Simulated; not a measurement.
**NbPO5: field gradients at two levels of theory**

Cell: an entry of the Crystallography Open Database (COD), ions relaxed with PBE at fixed cell.

```cif
data_NbPO5
_symmetry_space_group_name_H-M 'P4/n:1'
_symmetry_Int_Tables_number 85
_cell_length_a 6.3898
_cell_length_b 6.3898
_cell_length_c 4.1055
_cell_angle_alpha 90.000
_cell_angle_beta 90.000
_cell_angle_gamma 90.000
loop_
_atom_site_label
_atom_site_type_symbol
_atom_site_symmetry_multiplicity
_atom_site_Wyckoff_symbol
_atom_site_fract_x
_atom_site_fract_y
_atom_site_fract_z
Nb Nb 2 c 0.5000 0.0000 0.7842
P P 2 b 0.5000 0.5000 0.5000
O5 O 2 c 0.5000 0.0000 0.2142
O7 O 8 g 0.0341 0.1935 0.2834
```

One atom of each set is listed.

First run. The numbers come from a DFT calculation (PBE, plane waves and PAW, scalar-relativistic, 420 eV cutoff, Γ-centred 4×4×6 k-points, Fermi–Dirac smearing 0.02 eV).

```json
{"site": "Nb", "V_zz (10²¹ V/m²)": "-0.12", "η": "0.00"}
{"site": "P", "V_zz (10²¹ V/m²)": "1.11", "η": "0.00"}
{"site": "O5", "V_zz (10²¹ V/m²)": "-0.42", "η": "0.00"}
{"site": "O7", "V_zz (10²¹ V/m²)": "9.93", "η": "0.06"}
```

Second run. The same atoms and settings, except that the functional is r2SCAN and the cutoff is 500 eV.

Q: What does the second run give?

A: 

```csv
site,V_zz,η,change of V_zz
Nb,0.64,0.00,+0.76
P,1.10,0.00,-0.01
O5,-0.27,0.00,+0.15
O7,10.12,0.06,+0.19
```

The largest change of V_zz is on Nb, from -0.12 to 0.64. In per cent, |V_zz| changes by -1 on P, +2 on O (all sites that start above 0.5). V_zz changes sign on Nb (same axis).

Without spin–orbit coupling (the program notes it for Nb) the gradients can shift by some per cent, and by up to a factor of two, as the program warns.
For the second run: The largest force is 0.5 eV/Å, so the atoms aren't at the calculated equilibrium and relaxing them would move these values.

Of two timed runs behind this (inputs of 14 atoms), the shorter took 32 s of wall time and the longer 74 s, on one thread of Intel Xeon Platinum 8375C (Ice Lake). Launch command: `dft run input.yaml --threads 1 --pin off --max-ram 2560MiB --backend cpu --events-out ev --progress --plain --runs-dir out`. The hosts were shared, so the times are rough. The program was a development build.
